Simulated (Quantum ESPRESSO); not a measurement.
# AlGaN2 (P1) in Quantum ESPRESSO: further runs, part 2 of 2

Quantum ESPRESSO 7.5. Earlier steps stand in the parts before.

## 3. Relaxation of the atoms, LDA

run.py

```python
import numpy as np
from ase.calculators.espresso import Espresso, EspressoProfile
from ase.io import read

atoms = read('POSCAR')

input_data = {
    'control': {'calculation': 'scf', 'prefix': 'pwscf', 'outdir': './tmp', 'tprnfor': True, 'tstress': True, 'disk_io': 'low'},
    'system': {'ecutwfc': 45.0, 'ecutrho': 360.0, 'nbnd': 24, 'occupations': 'smearing', 'smearing': 'fd', 'degauss': 0.00367493},
    'electrons': {'conv_thr': 8e-10, 'electron_maxstep': 120, 'mixing_beta': 0.5},
}
pseudopotentials = {'Ga': 'ga_lda_v1.4.uspp.F.UPF', 'Al': 'al_lda_v1.uspp.F.UPF', 'N': 'n_lda_v1.2.uspp.F.UPF'}
profile = EspressoProfile(command='pw.x', pseudo_dir='pseudo')
dft = Espresso(profile=profile, input_data=input_data, pseudopotentials=pseudopotentials, kpts=(4, 4, 2), koffset=(0, 0, 0))
atoms.calc = dft

from ase.optimize import BFGSLineSearch
done = BFGSLineSearch(atoms, trajectory='opt.traj').run(fmax=0.02, steps=30)
print('converged', done)
print(f'energy {atoms.get_potential_energy():.8f} eV')
print('forces (eV/A)')
print(np.round(atoms.get_forces(), 6))
print('stress (eV/A^3, Voigt)')
print(np.round(atoms.get_stress(), 8))
print(f'Fermi level {dft.get_fermi_level():.4f} eV')
```

POSCAR

```
AlGaN2
1.0
    3.1452826400      0.0000000000      0.0000000000
   -1.5726413200      2.7238946700      0.0000000000
    0.0000000000      0.0000000000      5.0968937300
Al Ga N
1 1 2
Direct
    0.9729713000      0.9752773300      0.9840751400
    0.6396379700      0.3086106600      0.4819855800
    0.6396379700      0.3086106600      0.0966150100
    0.0810860900      0.0741680200      0.6737242800
```

Potentials or basis: GBRV 1.5 LDA.

Launch:

```console
> OMP_NUM_THREADS=1 python run.py
```

Standard output:

```text
Step[ FC]          Energy          fmax
BFGSLineSearch:    0[  0]    -6287.380046       8.7102
BFGSLineSearch:    1[  1]    -6288.455433       3.2013
BFGSLineSearch:    2[  3]    -6288.817102       1.7953
BFGSLineSearch:    3[  5]    -6288.931212       0.7867
BFGSLineSearch:    4[  6]    -6288.967860       0.4351
BFGSLineSearch:    5[  7]    -6288.979240       0.3802
BFGSLineSearch:    6[  8]    -6288.986625       0.1378
BFGSLineSearch:    7[  9]    -6288.987211       0.1007
BFGSLineSearch:    8[ 10]    -6288.987564       0.0218
BFGSLineSearch:    9[ 11]    -6288.987600       0.0101
converged True
energy -6288.98760017 eV
forces (eV/A)
[[ 0.002898  0.006096  0.007507]
 [ 0.00424   0.001005 -0.004   ]
 [-0.001732 -0.006942 -0.004078]
 [-0.005406 -0.000158  0.00057 ]]
stress (eV/A^3, Voigt)
[ 2.799922e-02  2.781926e-02  2.923781e-02  5.601000e-05  6.243000e-05
 -5.509000e-05]
Fermi level 10.3976 eV
```

espresso.pwi:

```text
&CONTROL
   calculation      = 'scf'
   tstress          = .true.
   tprnfor          = .true.
   outdir           = './tmp'
   prefix           = 'pwscf'
   disk_io          = 'low'
   pseudo_dir       = 'pseudo'
/
&SYSTEM
   nbnd             = 24
   ecutwfc          = 45.0
   ecutrho          = 360.0
   occupations      = 'smearing'
   degauss          = 0.00367493
   smearing         = 'fd'
   ntyp             = 3
   nat              = 4
   ibrav            = 0
/
&ELECTRONS
   electron_maxstep = 120
   conv_thr         = 8e-10
   mixing_beta      = 0.5
/
&IONS
/
&CELL
/
&FCP
/
&RISM
/
ATOMIC_SPECIES
Al 26.9815385 al_lda_v1.uspp.F.UPF
Ga 69.723 ga_lda_v1.4.uspp.F.UPF
N 14.007 n_lda_v1.2.uspp.F.UPF

K_POINTS automatic
4 4 2  0 0 0

CELL_PARAMETERS angstrom
3.14528264000000 0.00000000000000 0.00000000000000
-1.57264132000000 2.72389467000000 0.00000000000000
0.00000000000000 0.00000000000000 5.09689373000000

ATOMIC_POSITIONS angstrom
Al 1.5724108968 2.7237758690 5.0939035448  
Ga 1.5726081197 0.9078269296 2.5342665259  
N 1.5725697281 0.9083261587 0.5751993827  
N 0.0003352343 -0.0001043958 3.1953236905
```

espresso.pwo:

```text
This program is part of the open-source Quantum ESPRESSO suite
     for quantum simulation of materials; please cite
         "P. Giannozzi et al., J. Phys.:Condens. Matter 21 395502 (2009);
         "P. Giannozzi et al., J. Phys.:Condens. Matter 29 465901 (2017);
         "P. Giannozzi et al., J. Chem. Phys. 152 154105 (2020);
     in publications or presentations arising from this work. More details at

Warning: card &CELL ignored
Warning: card &FCP ignored
Warning: card &RISM ignored

     G-vector sticks info
     --------------------
     sticks:   dense  smooth     PW     G-vecs:    dense   smooth      PW
     Sum         871     433    127                33917    11981    1985

     Using Slab Decomposition

     bravais-lattice index     =            0
     lattice parameter (alat)  =       5.9437  a.u.
     unit-cell volume          =     294.6810 (a.u.)^3
     number of atoms/cell      =            4
     number of atomic types    =            3
     number of electrons       =        32.00
     number of Kohn-Sham states=           24
     kinetic-energy cutoff     =      45.0000  Ry
     charge density cutoff     =     360.0000  Ry
     scf convergence threshold =      8.0E-10
     mixing beta               =       0.5000
     number of iterations used =            8  plain     mixing
     Exchange-correlation= SLA  PZ   NOGX NOGC
                           (   1   1   0   0   0   0   0)

     celldm(1)=   5.943723  celldm(2)=   0.000000  celldm(3)=   0.000000
     celldm(4)=   0.000000  celldm(5)=   0.000000  celldm(6)=   0.000000

     crystal axes: (cart. coord. in units of alat)
               a(1) = (   1.000000   0.000000   0.000000 )
               a(2) = (  -0.500000   0.866025   0.000000 )
               a(3) = (   0.000000   0.000000   1.620488 )

     reciprocal axes: (cart. coord. in units 2 pi/alat)
               b(1) = (  1.000000  0.577350 -0.000000 )
               b(2) = (  0.000000  1.154701  0.000000 )
               b(3) = (  0.000000 -0.000000  0.617098 )

     PseudoPot. # 1 for Al read from file:
     al_lda_v1.uspp.F.UPF
     Pseudo is Ultrasoft + core correction, Zval =  3.0
     Generated by new atomic code, or converted to UPF format
     Using radial grid of  893 points,  3 beta functions with:
                l(1) =   0
                l(2) =   1
                l(3) =   2
     Q(r) pseudized with  8 coefficients,  rinner =    0.900   0.900   0.900
                                                       0.900   0.900

     PseudoPot. # 2 for Ga read from file:
     ga_lda_v1.4.uspp.F.UPF
     Pseudo is Ultrasoft + core correction, Zval = 19.0
     Generated by new atomic code, or converted to UPF format
     Using radial grid of  871 points,  6 beta functions with:
                l(1) =   0
                l(2) =   0
                l(3) =   1
[... 69 lines left out ...]

     total energy              =    -460.77125163 Ry
     estimated scf accuracy    <       3.46412795 Ry
[... 64 lines left out ...]
     iteration # 11     ecut=    45.00 Ry     beta= 0.50
     Davidson diagonalization with overlap
     ethr =  1.71E-11,  avg # of iterations =  2.0

     End of self-consistent calculation

          k = 0.0000 0.0000 0.0000 (  1509 PWs)   bands (ev):

   -83.2468 -83.2449 -83.2448  -6.7189  -5.4643  -4.3903  -4.3901  -4.1118
    -4.1118  -3.2107   2.1475   7.7386   7.7404   8.7378   8.8466   8.8473
    11.7282  14.2515  18.4215  19.1599  19.1612  20.4367  20.8788  20.8823
[... 15 lines left out ...]
   -83.2466 -83.2458 -83.2452  -5.8825  -5.2385  -4.2952  -4.2387  -4.1075
    -4.0997  -3.5932   4.1778   4.7944   6.8191   7.0528   7.4482   7.8243
    14.4139  14.7188  16.6816  17.7482  18.7319  19.9682  20.4364  21.2236

          k = 0.0000-0.5774 0.0000 (  1496 PWs)   bands (ev):

   -83.2465 -83.2460 -83.2456  -5.7040  -4.9855  -4.2764  -4.2378  -4.0554
    -3.3964  -2.6066   2.6595   4.1274   4.9254   6.3486   6.7129   7.9661
    13.9194  14.5917  15.5241  18.4173  19.2321  19.5053  21.3858  23.3469

          k = 0.0000-0.5774-0.3085 (  1488 PWs)   bands (ev):

   -83.2463 -83.2462 -83.2454  -5.6793  -4.8462  -4.2857  -4.2399  -4.0559
    -3.4775  -2.6680   2.1758   3.0502   6.8848   6.9750   7.1850   7.3868
    13.2514  13.8162  16.4647  17.6731  18.9837  19.9685  21.1262  21.5397

          k = 0.2500 0.4330 0.0000 (  1512 PWs)   bands (ev):
[... 19 lines left out ...]
   -83.2467 -83.2456 -83.2452  -6.1256  -5.2883  -4.2943  -4.2538  -4.1312
    -4.1063  -2.8389   3.0314   5.0129   6.1475   6.9841   8.1973   8.3867
    13.8875  15.3856  16.6160  17.6392  19.7374  19.9099  20.2318  21.6841

          k =-0.2500 0.1443-0.3085 (  1510 PWs)   bands (ev):

   -83.2466 -83.2458 -83.2451  -5.8825  -5.2385  -4.2953  -4.2388  -4.1075
    -4.0995  -3.5932   4.1784   4.7953   6.8187   7.0525   7.4472   7.8239
    14.4152  14.7193  16.6798  17.7471  18.7337  19.9695  20.4371  21.2242

          k = 0.2500 0.1443-0.3085 (  1510 PWs)   bands (ev):

   -83.2466 -83.2457 -83.2452  -5.8824  -5.2385  -4.2951  -4.2389  -4.1075
    -4.0997  -3.5932   4.1778   4.7949   6.8189   7.0526   7.4467   7.8247
    14.4146  14.7193  16.6807  17.7483  18.7334  19.9683  20.4363  21.2235

          k = 0.5000-0.2887 0.0000 (  1496 PWs)   bands (ev):

   -83.2465 -83.2460 -83.2455  -5.7041  -4.9855  -4.2765  -4.2379  -4.0554
    -3.3967  -2.6060   2.6585   4.1294   4.9240   6.3480   6.7151   7.9656
    13.9190  14.5895  15.5224  18.4163  19.2321  19.5107  21.3880  22.6579

          k =-0.5000-0.2887 0.0000 (  1496 PWs)   bands (ev):

   -83.2465 -83.2459 -83.2456  -5.7039  -4.9855  -4.2765  -4.2377  -4.0554
    -3.3966  -2.6063   2.6584   4.1287   4.9250   6.3480   6.7134   7.9655
    13.9194  14.5914  15.5232  18.4171  19.2320  19.5083  21.3864  22.6593

          k = 0.5000-0.2887-0.3085 (  1488 PWs)   bands (ev):

   -83.2462 -83.2462 -83.2453  -5.6794  -4.8461  -4.2858  -4.2401  -4.0559
    -3.4775  -2.6681   2.1766   3.0513   6.8836   6.9742   7.1845   7.3861
    13.2533  13.8169  16.4635  17.6726  18.9841  19.9699  21.1263  21.5399

          k =-0.5000-0.2887-0.3085 (  1488 PWs)   bands (ev):

   -83.2463 -83.2461 -83.2454  -5.6792  -4.8462  -4.2858  -4.2398  -4.0558
    -3.4775  -2.6679   2.1750   3.0514   6.8841   6.9741   7.1847   7.3866
    13.2524  13.8167  16.4636  17.6742  18.9839  19.9691  21.1259  21.5395

          k =-0.2500 0.4330 0.0000 (  1512 PWs)   bands (ev):
[... 19 lines left out ...]
   -83.2467 -83.2462 -83.2456  -5.6668  -4.8515  -4.2878  -4.2078  -4.1295
    -3.5199  -2.6873   2.8868   3.7070   5.5091   5.6360   7.3458   7.5609
    14.6379  15.1374  16.7953  17.4160  18.1912  19.4538  21.0296  21.8657

     the Fermi energy is    10.3976 ev

!    total energy              =    -462.23210339 Ry
     estimated scf accuracy    <          1.6E-10 Ry
     smearing contrib. (-TS)   =      -0.00000000 Ry
     internal energy E=F+TS    =    -462.23210339 Ry

     The total energy is F=E-TS. E is the sum of the following terms:
     one-electron contribution =    -413.84962316 Ry
     hartree contribution      =     223.57888703 Ry
     xc contribution           =     -62.99921564 Ry
     ewald contribution        =    -208.96215162 Ry

     convergence has been achieved in  11 iterations

     Forces acting on atoms (cartesian axes, Ry/au):

     atom    1 type  1   force =     0.00011272    0.00023710    0.00029197
     atom    2 type  2   force =     0.00016491    0.00003908   -0.00015556
     atom    3 type  3   force =    -0.00006738   -0.00027002   -0.00015859
     atom    4 type  3   force =    -0.00021025   -0.00000616    0.00002218

     Total force =     0.000595     Total SCF correction =     0.000035

     Computing stress (Cartesian axis) and pressure

          total   stress  (Ry/bohr**3)                   (kbar)     P=      -45.43
  -0.00030495   0.00000060  -0.00000068          -44.86        0.09       -0.10
   0.00000060  -0.00030299  -0.00000061            0.09      -44.57       -0.09
  -0.00000068  -0.00000061  -0.00031844           -0.10       -0.09      -46.84

=------------------------------------------------------------------------------=
   JOB DONE.
=------------------------------------------------------------------------------=
```

Run time: 2 min. Hardware: 1 thread of Intel Xeon 6975P-C (Granite Rapids), shared host; peak memory 0.18 GiB.

What came out:

* Free energy: -6288.9882 eV
* Energy gained by relaxing: 401.9 meV/atom
* Ionic steps: 10
* Pressure after relaxing: -4.5 GPa
* Largest force after relaxing: 0.010 eV/Å
* Band gap on the k mesh: 2.88 eV, direct

Forces in eV/Å, atoms in the order of the input:
```
Al   0.003  0.006  0.008
Ga   0.004  0.001 -0.004
N   -0.002 -0.007 -0.004
N   -0.005  0.000  0.001
```

The path:
```tsv
step	energy change (eV)	largest force (eV/Å)
1	0.0000	8.7102
2	-1.0754	3.2013
3	-1.4371	1.7953
4	-1.5512	0.7867
5	-1.5878	0.4351
6	-1.5992	0.3802
7	-1.6066	0.1378
8	-1.6072	0.1007
9	-1.6075	0.0218
10	-1.6076	0.0101
```

Final structure:
```xyz
4
Lattice="3.1453 0.0000 0.0000 -1.5726 2.7239 0.0000 0.0000 0.0000 5.0969" Properties=species:S:1:pos:R:3 pbc="T T T"
Al    1.5724    2.7238    5.0939
Ga    1.5726    0.9078    2.5343
N     1.5726    0.9083    0.5752
N     0.0003   -0.0001    3.1953
```

Levels at points of the mesh, in eV from the valence-band top:
| k point | band 12 | band 13 | band 14 | band 15 | band 16 | band 17 | band 18 | band 19 | band 20 | band 21 |
| --- | --- | --- | --- | --- | --- | --- | --- | --- | --- | --- |
| (0.00, 0.00, 0.00) | -1.11 | -1.11 | -0.11 | 0.00 | 0.00 | 2.88 | 5.40 | 9.57 | 10.31 | 10.31 |
| (0.00, 0.00, -0.50) | -3.12 | -0.90 | -0.90 | -0.22 | -0.22 | 4.84 | 5.59 | 8.80 | 9.39 | 10.40 |
| (0.00, -0.50, 0.00) | -4.72 | -3.92 | -2.50 | -2.13 | -0.88 | 5.07 | 5.74 | 6.68 | 9.57 | 10.38 |
| (0.00, -0.50, -0.50) | -5.80 | -1.96 | -1.87 | -1.66 | -1.46 | 4.40 | 4.97 | 7.62 | 8.83 | 10.14 |
| (0.50, -0.50, 0.00) | -4.72 | -3.92 | -2.50 | -2.13 | -0.88 | 5.07 | 5.74 | 6.68 | 9.57 | 10.38 |
| (-0.50, 0.00, 0.00) | -4.72 | -3.92 | -2.50 | -2.13 | -0.88 | 5.07 | 5.74 | 6.68 | 9.57 | 10.38 |
| (0.50, -0.50, -0.50) | -5.80 | -1.96 | -1.87 | -1.66 | -1.46 | 4.41 | 4.97 | 7.62 | 8.83 | 10.14 |
| (-0.50, 0.00, -0.50) | -5.80 | -1.96 | -1.87 | -1.66 | -1.46 | 4.41 | 4.97 | 7.62 | 8.83 | 10.14 |

Caveat: the k mesh is coarse (spacing up to 0.62 Å⁻¹), so the values aren't converged.
